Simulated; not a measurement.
# All-electron card of AgI

```
CELL_PARAMETERS angstrom
0.00000 3.28210 3.28210
3.28210 0.00000 3.28210
3.28210 3.28210 0.00000
ATOMIC_POSITIONS crystal
Ag 0.00000 0.00000 0.00000
I 0.25000 0.25000 0.25000
```

Atoms are numbered in the order listed.

Structure from Materials Project entry mp-22925 (possibly hypothetical), not relaxed further.

Spin–orbit coupling is left out, though it moves levels of the heavy atoms by tenths of an eV or more.

All numbers are computed: DFT, r2SCAN, all-electron LAPW, scalar-relativistic; DFT, r2SCAN, PAW with the program's default frozen-core files, scalar-relativistic.

For LAPW: a Γ-centred 6×6×6 k mesh, Fermi–Dirac smearing of 0.02 eV, basis error target 0.5 meV/atom, no spin polarisation. PAW takes a cutoff of 500 eV at this cell (files made with PBE, cores remade for this functional). The runs share mesh, smearing and spin set-up. Values come from LAPW unless marked.

| Item | Value |
| --- | --- |
| Pressure at this cell | 1.7 kbar |
| Bader charges (from the PAW run) | Ag1 +0.35, I2 -0.35 e |
| Volume per atom | 35.36 Å³ |

Problem. Band gap: what does the calculation give?

Solution. 1.83 eV, direct at Γ.

Problem. Löwdin charges (with 0.11 e of the cell spilling out of the atomic basis, so their sizes and signs hang on that basis): what does the calculation give?

Solution. Ag1 0.49, I2 -0.38 e.

Run times: of two timed runs behind this (inputs of 2 atoms), the shorter needed 31 s of wall time and the longer 34 s, on one thread (processor not recorded). The program was a development build.
